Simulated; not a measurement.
SCF log, CrF₃

We look at CrF₃: an experimental structure (space group R-3c), with 8 atoms per cell. Source: COD entry 2102656; it may be a high-temperature, high-pressure or metastable form.

Method: DFT, r2SCAN, PAW, plane waves, scalar-relativistic.

Input file:

```yaml
crystal:
  lattice:
    - [2.35945059, 1.36222943, 4.40633]
    - [-2.35945059, 1.36222943, 4.40633]
    - [0.0, -2.72445887, 4.40633]
  atoms:
    - { symbol: Cr, position: [0.5, 0.5, 0.5], spin: 3.0 }
    - { symbol: Cr, position: [0.0, 0.0, 0.0], spin: -3.0 }
    - { symbol: F, position: [0.4014, 0.0986, 0.75] }
    - { symbol: F, position: [0.75, 0.4014, 0.0986] }
    - { symbol: F, position: [0.0986, 0.75, 0.4014] }
    - { symbol: F, position: [0.5986, 0.9014, 0.25] }
    - { symbol: F, position: [0.25, 0.5986, 0.9014] }
    - { symbol: F, position: [0.9014, 0.25, 0.5986] }
magnetization:
  spin_polarized: true
hamiltonian:
  xc: r2scan
  pseudopotentials: { kind: paw }
basis:
  ecutwfc: 500
kpoints:
  mp_grid: { grid: [4, 4, 4] }
scf:
  occupations: { method: fermi_dirac, width: 0.03 }
  lower_state_search: standard
output:
  forces: true
  stress: true
```

What the program printed (shortened):

```
the run goes by scf.lower_state_search standard: where its kind and settings allow, a search for a lower-energy state can add stability tests and further SCF calculations, which can take several times, in some runs tens of times, as long as the SCF (see the manual's entry of the key); [...]
Pseudopotentials: kind: paw
Pseudopotential: Cr, paw, valence charge 14, recommended cutoff 500 eV (meta_gga), Cr.paw
Pseudopotential: F, paw, valence charge 7, recommended cutoff 500 eV (meta_gga), F.paw
Functional definition: r2SCAN
Crystal: 8 atoms, lattice volume = 84.975 Å³
Basis set: ecut = 500 eV, 2177 PW (Γ), exchange–correlation on 160×160×160 points (64 copies of the dense FFT grid, shifted against one another)
Bands: 46, of which v1, the nominal top of the filled ones, is band 35 counted from 1 (34 counted from 0)
Symmetry: 6 space group operations
Space group: R-3 (ITA 148), of the structure as read, at distance tolerance 4.4e-5 Å
Magnetic group: BNS 167.107 (UNI 1337), of the structure as read, at distance tolerance 4.4e-5 Å
k-points: 14 of 64
Non-local potential: Cr, projectors of the file, l = 0: 3, l = 1: 2, l = 2: 3, l = 3: 1
Non-local potential: F, projectors of the file, l = 0: 2, l = 1: 2, l = 2: 1
PAW frozen core: Cr, regenerated for the run's functional (the file was generated under x = pbe(κ = 0.804, μ = 0.2195149727645171), c = pbe(β = 0.06672455060314922))
PAW frozen core: F, regenerated for the run's functional (the file was generated under x = pbe(κ = 0.804, μ = 0.2195149727645171), c = pbe(β = 0.06672455060314922))
Initial density: superposition of atomic densities (chi_scale 0.1, normalization cell, long waves kept (reshape's long-wave potential 0.02 eV rms))
Starting moments: Σ|m| = 6 μB on 2 of 8 sites
Starting magnetic order: altermagnet, g-wave, bulk spin-momentum locking; spin-degenerate planes through Γ normal to [0 1 -1], [1 -1 0], [1 0 -1] of the run's lattice
Initial wavefunctions: pseudopotential atomic-orbital guess
Functional: x = r2scan, c = r2scan; τ floored in thin density (d = 2e-4 eV/Å³)
SCF iter   1: F=-11622.128653 eV  HF=-11632.262097 eV  |F-HF|=1.01e1  |Δ(HF+E_count)|=         —  Δρ=7.74e-2 (↑7.74e-2 ↓7.74e-2)  dr2=1.20e1  dr2_τ=8.40e-2  dr2_m=1.27e0  M=-0.000 μB ∫|m|=6.117 μB  β_m=0.30  ethr=3.10e-3  ⟨swp⟩=6.3  Hψ=4929  notcnv=0  defer=2
Mixer restart at iter 1: flushing history
preconditioner: auto → Resta (q_TF=auto, 2.642 Å⁻¹)  ε∞=5.3  [insulator: Δε(μ)=1.308 eV  Ē_g=14.291 eV  σ=0.030 eV  W_gap=1.00  n_scr=20 (ndim 8)  ℏωp=29.6 eV  f_vac=0.038  D(μ)=0.00/eV (n_scr^D=0)  ε∞_Penn≈5.3]
spin=Collinear: Resta preconditioning applied to the charge; magnetization (m = ρ↑ − ρ↓) channel mixes plain (no charge-response kernel on spin).
SCF iter   2: F=-11630.010591 eV  HF=-11630.332208 eV  |F-HF|=3.22e-1  |Δ(HF+E_count)|=    1.93e0  Δρ=3.68e-2 (↑3.68e-2 ↓3.68e-2)  dr2=1.53e0  dr2_τ=6.97e-2  dr2_m=5.45e-1  M=0.000 μB ∫|m|=6.022 μB  β_m=0.30  ethr=3.10e-3  ⟨swp⟩=3.0  Hψ=2767  notcnv=0  defer=104  κ⁻¹=1.0e0(r=1)
SCF iter   3: F=-11631.029678 eV  HF=-11630.546095 eV  |F-HF|=4.84e-1  |Δ(HF+E_count)|=   2.14e-1  Δρ=2.07e-2 (↑2.07e-2 ↓2.07e-2)  dr2=3.23e-1  dr2_τ=1.88e-2  dr2_m=1.84e-1  M=0.000 μB ∫|m|=5.970 μB  β_m=0.30  ethr=2.19e-3  ⟨swp⟩=2.1  Hψ=1724  notcnv=0  defer=100  κ⁻¹=1.8e-2(r=2)
SCF iter   4: F=-11631.248424 eV  HF=-11631.137173 eV  |F-HF|=1.11e-1  |Δ(HF+E_count)|=   5.91e-1  Δρ=8.24e-3 (↑8.24e-3 ↓8.24e-3)  dr2=9.63e-2  dr2_τ=2.59e-3  dr2_m=1.70e-2  M=0.000 μB ∫|m|=5.930 μB  β_m=0.30  ethr=4.61e-4  ⟨swp⟩=2.8  Hψ=2587  notcnv=0  defer=100  κ⁻¹=4.5e-3(r=3)
SCF iter   5: F=-11631.283529 eV  HF=-11631.279934 eV  |F-HF|=3.59e-3  |Δ(HF+E_count)|=         —  Δρ=3.77e-3 (↑3.77e-3 ↓3.77e-3)  dr2=2.39e-2  dr2_τ=6.49e-4  dr2_m=1.30e-3  M=0.000 μB ∫|m|=5.910 μB  β_m=0.30  ethr=1.38e-4  ⟨swp⟩=2.0  Hψ=2420  notcnv=0  defer=100
Mixer restart at iter 5: flushing history
SCF iter   6: F=-11631.284434 eV  HF=-11631.283354 eV  |F-HF|=1.08e-3  |Δ(HF+E_count)|=   3.42e-3  Δρ=2.86e-3 (↑2.86e-3 ↓2.86e-3)  dr2=1.48e-2  dr2_τ=3.49e-4  dr2_m=8.22e-4  M=0.000 μB ∫|m|=5.905 μB  β_m=0.30  ethr=3.42e-5  ⟨swp⟩=1.0  Hψ=1512  notcnv=0  defer=100  κ⁻¹=1.0e0(r=1)
SCF iter   7: F=-11631.286432 eV  HF=-11631.285509 eV  |F-HF|=9.23e-4  |Δ(HF+E_count)|=   2.16e-3  Δρ=5.29e-4 (↑5.29e-4 ↓5.28e-4)  dr2=2.95e-4  dr2_τ=1.51e-5  dr2_m=2.60e-5  M=0.000 μB ∫|m|=5.890 μB  β_m=0.30  ethr=2.11e-5  ⟨swp⟩=2.0  Hψ=2476  notcnv=0  defer=100  κ⁻¹=3.6e-3(r=2)
SCF iter   8: F=-11631.286551 eV  HF=-11631.286102 eV  |F-HF|=4.49e-4  |Δ(HF+E_count)|=   5.93e-4  Δρ=3.73e-4 (↑3.73e-4 ↓3.73e-4)  dr2=1.87e-4  dr2_τ=7.98e-6  dr2_m=1.54e-5  M=0.000 μB ∫|m|=5.890 μB  β_m=0.30  ethr=4.21e-7  ⟨swp⟩=2.0  Hψ=1372  notcnv=0  defer=100  κ⁻¹=7.3e-4(r=3)
SCF iter   9: F=-11631.286580 eV  HF=-11631.286499 eV  |F-HF|=8.07e-5  |Δ(HF+E_count)|=   3.97e-4  Δρ=1.96e-4 (↑1.96e-4 ↓1.96e-4)  dr2=8.27e-5  dr2_τ=2.23e-6  dr2_m=3.76e-6  M=0.000 μB ∫|m|=5.889 μB  β_m=0.30  ethr=2.67e-7  ⟨swp⟩=2.0  Hψ=1837  notcnv=0  defer=100  κ⁻¹=3.8e-4(r=4)
SCF iter  10: F=-11631.286587 eV  HF=-11631.286586 eV  |F-HF|=1.19e-6  |Δ(HF+E_count)|=   8.63e-5  Δρ=6.31e-5 (↑6.31e-5 ↓6.30e-5)  dr2=1.45e-5  dr2_τ=1.55e-7  dr2_m=7.70e-7  M=0.000 μB ∫|m|=5.888 μB  β_m=0.30  ethr=1.18e-7  ⟨swp⟩=2.0  Hψ=2266  notcnv=0  defer=100  κ⁻¹=3.0e-5(r=5)
SCF iter  11: F=-11631.286592 eV  HF=-11631.286591 eV  |F-HF|=5.76e-7  |Δ(HF+E_count)|=   5.48e-6  Δρ=1.94e-5 (↑1.93e-5 ↓1.94e-5)  dr2=9.63e-7  dr2_τ=2.96e-8  dr2_m=5.87e-8  M=0.000 μB ∫|m|=5.888 μB  β_m=0.30  ethr=2.07e-8  ⟨swp⟩=2.0  Hψ=1872  notcnv=0  defer=100  κ⁻¹=7.0e-6(r=6)
SCF iter  12: F=-11631.286592 eV  HF=-11631.286592 eV  |F-HF|=2.47e-8  |Δ(HF+E_count)|=   7.88e-7  Δρ=1.17e-5 (↑1.17e-5 ↓1.17e-5)  dr2=1.68e-7  dr2_τ=1.04e-8  dr2_m=4.02e-8  M=0.000 μB ∫|m|=5.888 μB  β_m=0.30  ethr=1.38e-9  ⟨swp⟩=2.0  Hψ=2268  notcnv=0  defer=100  κ⁻¹=1.1e-6(r=7)
SCF iter  13: F=-11631.286592 eV  HF=-11631.286592 eV  |F-HF|=2.09e-8  |Δ(HF+E_count)|=   2.93e-8  Δρ=4.34e-6 (↑4.33e-6 ↓4.34e-6)  dr2=4.24e-8  dr2_τ=7.14e-10  dr2_m=2.76e-9  M=0.000 μB ∫|m|=5.888 μB  ethr=1.43e-10  ⟨swp⟩=1.9  Hψ=3773  notcnv=0
SCF 1 converged in 13 iterations: F = -11631.286592 eV  dr2 = 4.24e-8
  greatest PAW one-centre occupation: 1.000 electrons in one spin orbital (limit 2), on the Cr atom at site 1 (counted from 0), in its partial waves of l = 0
this state was not tested for a lower state beside it, because the mixer in use, unlike msr1, does not test its closes by its own steps (another_mixer; see scf.mixing.algorithm and scf.lower_state_search)
SCF converged after 13 iterations
Magnetization: 0.0000 μB (35.0000 up, 35.0000 down)
Absolute magnetization: 5.8908 μB (∫|ρ↑−ρ↓|, with the PAW one-centre terms)
Spin contamination: 2.9738 ħ² per cell (⟨S²⟩ above its minimum at these occupations)
Per-site moments (μB) at R_I (Å): [(2.3524, 0.7804), (-2.3524, 0.7804), (-2.1599e-9, 0.7804), (-2.1599e-9, 0.7804), (-2.1599e-9, 0.7804), (-2.1599e-9, 0.7804), (-2.1599e-9, 0.7804), (-2.1599e-9, 0.7804)]
Free energy (F): -11631.286592 eV
Harris-Foulkes:  -11631.286592 eV  (|F-HF|=2.09e-8)
Internal energy: -11631.286592 eV  (E = F + TS)
E sigma→0 (E₀):  -11631.286592 eV
Fermi energy:    7.304054 eV
--- Per-component energies (eV) ---
  E_band       = -869.396834
  E_kinetic    = 1927.100939
  E_local      = -7005.878813  (includes V_loc(G=0)·N_el)
  E_nonlocal   = 599.332945
  E_hartree    = 2766.324485
  E_xc         = -747.026774
  E_vxc        = -1089.625328  (∫ρ·V_xc dr)
  E_paw        = -3625.094163  (= ΣΔE_a)
  E_vpaw       = -907.593929  (= ΣTr[D̂ρ^β])
  E_aug_tail   = 0.007036  (compensation charges beyond the density's cutoff)
  E_vtau       = 74.612333  (kinetic-family band-sum trace: ∫τ·v_τ [+ j·A + Jᵃ·Aᵃ] dr)
  E_ewald      = -5545.319243
  E_core_change = -0.733004  (= ΣΔE_core)
  E_smearing   = -0.000000  (= −TS)
  E_closure    = -0.000000  (closes the sum)
  Σ components = -11631.286592   (vs F -11631.286592, Δ=0.00e0)
--- Forces (eV/Å), atoms counted from 1 ---
  atom   1  Cr     0.00000000     0.00000000    -0.00000000
  atom   2  Cr    -0.00000000     0.00000000    -0.00000000
  atom   3  F      0.04015673    -0.00000034    -0.00000026
  atom   4  F     -0.02007807     0.03477692    -0.00000026
  atom   5  F     -0.02007866    -0.03477658    -0.00000026
  atom   6  F     -0.04015673     0.00000034     0.00000026
  atom   7  F      0.02007807    -0.03477692     0.00000026
  atom   8  F      0.02007866     0.03477658     0.00000026
  max |Σ_I F_I| component: 1.04e-17 eV/Å
--- Stress (GPa, compression-positive) ---
        5.708511       0.000000      -0.000000
       -0.000000       5.708511      -0.000000
       -0.000000      -0.000000       5.725463
  P = ⅓ Tr σ = 5.7142 GPa (57.142 kbar)
```

Among 14 converged runs of this cell from various starts and settings, this end is the lowest found.

The log names the space group R-3, not the crystal's R-3c, as the starting moments make like atoms unequal.

A semilocal functional without U tends to delocalise d and f electrons, and can give a metal where the real compound is an insulator. Gaps of semilocal functionals run low against measured ones.

The run took 29 s on 2 threads of Arm Neoverse N1, with other jobs on the host, peak memory 0.76 GiB.
